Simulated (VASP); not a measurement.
# BAs in VASP: one cell, several levels of theory

Aim: gap, levels, forces and stress of BAs in the zincblende structure at fixed geometry. Runs: HSE06, PBE0.

Program: VASP 6.6.1. PAW datasets, plane waves. No spin polarisation and no zero-point or thermal motion.

## (1) Starting point

The cell comes from an earlier relaxation with r2SCAN in another program.

It is cubic, F-43m (No. 216); a = 4.784 Å in the conventional setting, 13.68 Å³ an atom. B has 4 As at 2.07 Å; As has 4 B at 2.07 Å.

As a file:

```xyz
2
Lattice="0.0000 2.3919 2.3919 2.3919 0.0000 2.3919 2.3919 2.3919 0.0000" Properties=species:S:1:pos:R:3 pbc="T T T"
B     0.0000    0.0000    0.0000
As    1.1959    1.1959    1.1959
```

## (2) HSE06 at this geometry

PBE orbitals are made first, and the hybrid starts from them.

INCAR (PBE start) reads:

```
ENCUT = 520.000000
SIGMA = 0.010000
EDIFF = 1.00e-05
GGA = PE
PREC = Accurate
ISMEAR = 0
NBANDS = 11
NELM = 120
LASPH = .TRUE.
LCHARG = .FALSE.
LWAVE = .TRUE.
LREAL = .FALSE.
```

INCAR reads:

```
AEXX = 0.250000
ENCUT = 520.000000
HFSCREEN = 0.207900
SIGMA = 0.010000
EDIFF = 1.00e-07
ALGO = Normal
GGA = PE
PREC = Accurate
PRECFOCK = Fast
IBRION = -1
ISIF = 2
ISMEAR = 0
ISTART = 1
NBANDS = 11
NELM = 120
NSW = 0
LASPH = .TRUE.
LCHARG = .FALSE.
LHFCALC = .TRUE.
LWAVE = .FALSE.
LREAL = .FALSE.
```

KPOINTS reads:

```
KPOINTS created by Atomic Simulation Environment
0
Gamma
6 6 6
0 0 0
```

KPOINTS_OPT reads:

```
special points
7
Reciprocal
0.0000000000 0.0000000000 0.0000000000 1
0.5000000000 0.0000000000 0.5000000000 1
0.5000000000 0.2500000000 0.7500000000 1
0.3750000000 0.3750000000 0.7500000000 1
0.5000000000 0.5000000000 0.5000000000 1
0.6250000000 0.2500000000 0.6250000000 1
0.0000000000 0.4000000000 0.4000000000 1
```

POSCAR reads:

```
B  As
 1.0000000000000000
     0.0000000000000000    2.3918676084804957    2.3918676084804957
     2.3918676084804957    0.0000000000000000    2.3918676084804957
     2.3918676084804957    2.3918676084804957    0.0000000000000000
 B   As
   1   1
Cartesian
  0.0000000000000000 -0.0000000000000000 -0.0000000000000000
  1.1959338042402479  1.1959338042402479  1.1959338042402479
```

Potentials: the recommended PBE PAW datasets, 8 valence electrons in the neutral cell.

On the command line:

```console
$ mpirun -np 1 vasp_std
```

## (3) Single point with PBE0

PBE orbitals are made first, and the hybrid starts from them.

INCAR (PBE start) is that of step 2.

INCAR: that of step 2 with these lines changed.

```diff
@@ -2,3 +2,2 @@
 ENCUT = 520.000000
-HFSCREEN = 0.207900
 SIGMA = 0.010000
@@ -21 +20,2 @@
 LREAL = .FALSE.
+HFRCUT = -1
```

KPOINTS is that of step 2.

KPOINTS_OPT is that of step 2.

POSCAR is that of step 2.

What does the calculation give? Wanted: for each run, gap; pressure.

As calculated:

```
level  gap (eV)  pressure (GPa)
HSE06      1.84           -1.17
 PBE0      2.53           -1.30
```

The gap runs from 1.84 eV (HSE06) to 2.53 eV (PBE0). A measured gap is 1.82 eV (indirect; 300 K; “Basic Physical Properties of Cubic Boron Arsenide”, 2019, arxiv:1911.11281). The misses are: HSE06 +0.02, PBE0 +0.71 eV; HSE06 comes nearest. The calculation is for fixed nuclei; the measurement holds lattice motion too.

**Sources of the measured values.**

“Basic Physical Properties of Cubic Boron Arsenide”, 2019, arxiv:1911.11281 reports, for a bulk crystal of BAs at 300 K: band gap 1.82 eV (indirect).

Wall times with 2 atoms in the input: PBE0 single point, 6 min; HSE06 single point, 7.5 min. They ran on one MPI rank of Intel Xeon Platinum 8488C. The times give a sense of scale, and aren't a controlled comparison. The hosts were shared with other jobs, which can slow a run.
